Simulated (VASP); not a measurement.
Si53C (a cell with a defect): relaxation of the atoms with PBE

The system is Si53C (a cell with a defect).

```
C Si
1.0
    -8.20289    8.20289    0.00000
    -8.20289    0.00000    8.20289
     0.00000    8.20289    8.20289
C Si
1 53
Cartesian
  -12.3043 12.3043 12.3043
  -6.8357 6.8357 12.3043
  -6.8357 12.3043 6.8357
  -12.3043 6.8357 6.8357
  -9.5700 9.5700 12.3043
  -1.3671 6.8357 6.8357
  -6.8357 1.3671 6.8357
  -9.5700 12.3043 9.5700
  -6.8357 6.8357 1.3671
  -12.3043 9.5700 9.5700
  -4.1014 9.5700 6.8357
  -9.5700 4.1014 6.8357
  -4.1014 6.8357 9.5700
  -1.3671 1.3671 1.3671
  -6.8357 4.1014 9.5700
  -9.5700 6.8357 4.1014
  -6.8357 9.5700 4.1014
  -6.8357 9.5700 9.5700
  -4.1014 4.1014 1.3671
  -9.5700 6.8357 9.5700
  -4.1014 1.3671 4.1014
  -1.3671 4.1014 4.1014
  -9.5700 9.5700 6.8357
  -6.8357 4.1014 4.1014
  -4.1014 6.8357 4.1014
  -4.1014 4.1014 6.8357
  -6.8357 6.8357 6.8357
  -13.6715 10.9372 10.9372
  -8.2029 5.4686 10.9372
  -8.2029 10.9372 5.4686
  -13.6715 13.6715 13.6715
  -10.9372 8.2029 10.9372
  -2.7343 5.4686 5.4686
  -8.2029 8.2029 13.6715
  -10.9372 10.9372 8.2029
  -8.2029 13.6715 8.2029
  -13.6715 8.2029 8.2029
  -5.4686 8.2029 5.4686
  -10.9372 10.9372 13.6715
  -5.4686 5.4686 8.2029
  -2.7343 8.2029 8.2029
  -8.2029 2.7343 8.2029
  -10.9372 13.6715 10.9372
  -8.2029 8.2029 2.7343
  -8.2029 8.2029 8.2029
  -5.4686 10.9372 8.2029
  -10.9372 5.4686 8.2029
  -5.4686 8.2029 10.9372
  -2.7343 2.7343 2.7343
  -10.9372 8.2029 5.4686
  -8.2029 10.9372 10.9372
  -5.4686 5.4686 2.7343
  -5.4686 2.7343 5.4686
  -8.2029 5.4686 5.4686
```

```yaml
Program: VASP 6.6.1
Task: relaxation of the atoms
Functional: PBE
Potentials_or_basis: VASP PAW PBE potentials, release 64 (C, Si)
Cutoff: 450 eV
k_mesh: 2 × 2 × 2
Occupations: gaussian, width 0.01 eV
Spin: no spin polarisation
Monkhorst-Pack_mesh: no
Further_INCAR_settings: PREC = Normal; LREAL = Auto; ALGO = Normal; EDIFF = 1e-06; IBRION = 2; EDIFFG = -0.025; NSW = 70
```

```json
{"Energy gained by relaxing": "30.7 meV/atom", "Ionic steps": "11", "Largest force after relaxing": "0.018 eV/Å", "Band gap on the k mesh": "0.34 eV, direct"}
```

Forces on the atoms (eV/Å):
```
C    0.000  0.000  0.000
Si   0.008 -0.008 -0.001
Si   0.008 -0.001 -0.008
Si   0.001 -0.008 -0.008
Si  -0.008  0.008 -0.001
Si   0.003  0.003  0.003
Si  -0.003 -0.003  0.003
Si  -0.008 -0.001  0.008
Si  -0.003  0.003 -0.003
Si   0.001  0.008  0.008
Si  -0.001  0.008 -0.008
Si  -0.008  0.001 -0.008
Si  -0.001 -0.008  0.008
Si   0.003 -0.003 -0.003
Si   0.008  0.001  0.008
Si  -0.008 -0.008  0.001
Si   0.008  0.008  0.001
Si   0.005  0.005  0.005
Si   0.000  0.000 -0.018
Si  -0.005 -0.005  0.005
Si   0.000 -0.018  0.000
Si   0.018  0.000  0.000
Si  -0.005  0.005 -0.005
Si  -0.018  0.000  0.000
Si   0.000  0.018  0.000
Si   0.000  0.000  0.018
Si   0.005 -0.005 -0.005
Si   0.007  0.007  0.007
Si   0.009  0.004 -0.004
Si   0.009 -0.004  0.004
Si   0.007 -0.007 -0.007
Si   0.004  0.009 -0.004
Si   0.010  0.010  0.010
Si   0.000  0.000  0.015
Si   0.004 -0.004  0.009
Si   0.000  0.015  0.000
Si  -0.015  0.000  0.000
Si  -0.004  0.009  0.004
Si  -0.007  0.007 -0.007
Si  -0.004  0.004  0.009
Si   0.015  0.000  0.000
Si   0.000 -0.015  0.000
Si  -0.007 -0.007  0.007
Si   0.000  0.000 -0.015
Si   0.000  0.000  0.000
Si  -0.004 -0.004 -0.009
Si   0.004  0.004 -0.009
Si  -0.004 -0.009 -0.004
Si   0.010 -0.010 -0.010
Si   0.004 -0.009  0.004
Si  -0.009 -0.004 -0.004
Si  -0.010  0.010 -0.010
Si  -0.010 -0.010  0.010
Si  -0.009  0.004  0.004
```

The path:
```csv
step,energy change (eV),largest force (eV/Å),pressure (GPa)
1,0.0000,2.2290,-1.46
2,-0.8387,1.5522,-1.73
3,-1.4613,0.6080,-1.97
4,-1.4634,0.6310,-1.97
5,-1.6355,0.1833,-1.95
6,-1.6359,0.1893,-1.95
7,-1.6575,0.0444,-1.99
8,-1.6583,0.0386,-2.00
9,-1.6583,0.0562,-2.00
10,-1.6583,0.0495,-2.00
11,-1.6599,0.0179,-2.00
```

Final structure:
```yaml
crystal:
  lattice:
    - [-8.20289, 8.20289, 0.00000]
    - [-8.20289, 0.00000, 8.20289]
    - [0.00000, 8.20289, 8.20289]
  atoms:
    - { symbol: C, position: [0.75000, 0.75000, 0.75000] }
    - { symbol: Si, position: [0.07804, 0.74973, 0.74973] }
    - { symbol: Si, position: [0.74973, 0.07804, 0.74973] }
    - { symbol: Si, position: [0.74973, 0.74973, 0.07804] }
    - { symbol: Si, position: [0.42251, 0.74973, 0.74973] }
    - { symbol: Si, position: [0.08333, 0.08333, 0.75001] }
    - { symbol: Si, position: [0.08333, 0.75001, 0.08333] }
    - { symbol: Si, position: [0.74973, 0.42251, 0.74973] }
    - { symbol: Si, position: [0.75001, 0.08333, 0.08333] }
    - { symbol: Si, position: [0.74973, 0.74973, 0.42251] }
    - { symbol: Si, position: [0.42251, 0.07804, 0.74973] }
    - { symbol: Si, position: [0.42251, 0.74973, 0.07804] }
    - { symbol: Si, position: [0.07804, 0.42251, 0.74973] }
    - { symbol: Si, position: [0.08333, 0.08333, 0.08333] }
    - { symbol: Si, position: [0.07804, 0.74973, 0.42251] }
    - { symbol: Si, position: [0.74973, 0.42251, 0.07804] }
    - { symbol: Si, position: [0.74973, 0.07804, 0.42251] }
    - { symbol: Si, position: [0.41679, 0.41679, 0.74963] }
    - { symbol: Si, position: [0.41700, 0.08300, 0.08300] }
    - { symbol: Si, position: [0.41679, 0.74963, 0.41679] }
    - { symbol: Si, position: [0.08300, 0.41700, 0.08300] }
    - { symbol: Si, position: [0.08300, 0.08300, 0.41700] }
    - { symbol: Si, position: [0.74963, 0.41679, 0.41679] }
    - { symbol: Si, position: [0.41700, 0.41700, 0.08300] }
    - { symbol: Si, position: [0.41700, 0.08300, 0.41700] }
    - { symbol: Si, position: [0.08300, 0.41700, 0.41700] }
    - { symbol: Si, position: [0.41679, 0.41679, 0.41679] }
    - { symbol: Si, position: [0.82248, 0.82248, 0.53257] }
    - { symbol: Si, position: [0.16706, 0.83258, 0.50018] }
    - { symbol: Si, position: [0.83258, 0.16706, 0.50018] }
    - { symbol: Si, position: [0.82248, 0.82248, 0.82248] }
    - { symbol: Si, position: [0.50018, 0.83258, 0.50018] }
    - { symbol: Si, position: [0.16676, 0.16676, 0.49973] }
    - { symbol: Si, position: [0.16665, 0.83335, 0.83335] }
    - { symbol: Si, position: [0.83258, 0.50018, 0.50018] }
    - { symbol: Si, position: [0.83335, 0.16665, 0.83335] }
    - { symbol: Si, position: [0.83335, 0.83335, 0.16665] }
    - { symbol: Si, position: [0.50018, 0.16706, 0.50018] }
    - { symbol: Si, position: [0.53257, 0.82248, 0.82248] }
    - { symbol: Si, position: [0.16706, 0.50018, 0.50018] }
    - { symbol: Si, position: [0.16665, 0.16665, 0.83335] }
    - { symbol: Si, position: [0.16665, 0.83335, 0.16665] }
    - { symbol: Si, position: [0.82248, 0.53257, 0.82248] }
    - { symbol: Si, position: [0.83335, 0.16665, 0.16665] }
    - { symbol: Si, position: [0.50000, 0.50000, 0.50000] }
    - { symbol: Si, position: [0.50018, 0.16706, 0.83258] }
    - { symbol: Si, position: [0.50018, 0.83258, 0.16706] }
    - { symbol: Si, position: [0.16706, 0.50018, 0.83258] }
    - { symbol: Si, position: [0.16676, 0.16676, 0.16676] }
    - { symbol: Si, position: [0.83258, 0.50018, 0.16706] }
    - { symbol: Si, position: [0.50018, 0.50018, 0.83258] }
    - { symbol: Si, position: [0.49973, 0.16676, 0.16676] }
    - { symbol: Si, position: [0.16676, 0.49973, 0.16676] }
    - { symbol: Si, position: [0.50018, 0.50018, 0.16706] }
```

Levels at points of the mesh, in eV from the valence-band top:
| k point | band 106 | band 107 | band 108 | band 109 | band 110 | band 111 |
| --- | --- | --- | --- | --- | --- | --- |
| (0.00, 0.00, 0.00) | 0.00 | 0.00 | 0.00 | 0.34 | 0.76 | 0.76 |
| (0.50, 0.00, 0.00) | -0.48 | -0.38 | -0.38 | 0.83 | 1.01 | 1.01 |
| (0.50, 0.50, 0.00) | -0.63 | -0.56 | -0.42 | 0.70 | 0.76 | 1.50 |

Core levels (eV, on the scale of the bands):
```tsv
atom	levels
1 C	1s -261.0
2 Si	1s -1774.3, 2s -128.3, 2p -84.3
3 Si	1s -1774.3, 2s -128.3, 2p -84.3
4 Si	1s -1774.3, 2s -128.3, 2p -84.3
5 Si	1s -1774.3, 2s -128.3, 2p -84.3
6 Si	1s -1774.2, 2s -128.1, 2p -84.2
```

Run time: 15 min on 1 × NVIDIA H100 80GB with 1 thread of AMD EPYC 7R13 Processor (Zen 3), with other jobs on the host, peak memory 1.5 GiB.

Caveat: the cutoff is under 1.25 times the usual one of these potentials, so pressure, stress and relaxed cells hold a basis-set (Pulay) error. Expect the measured gap to be larger: semilocal functionals such as PBE lack the derivative discontinuity.
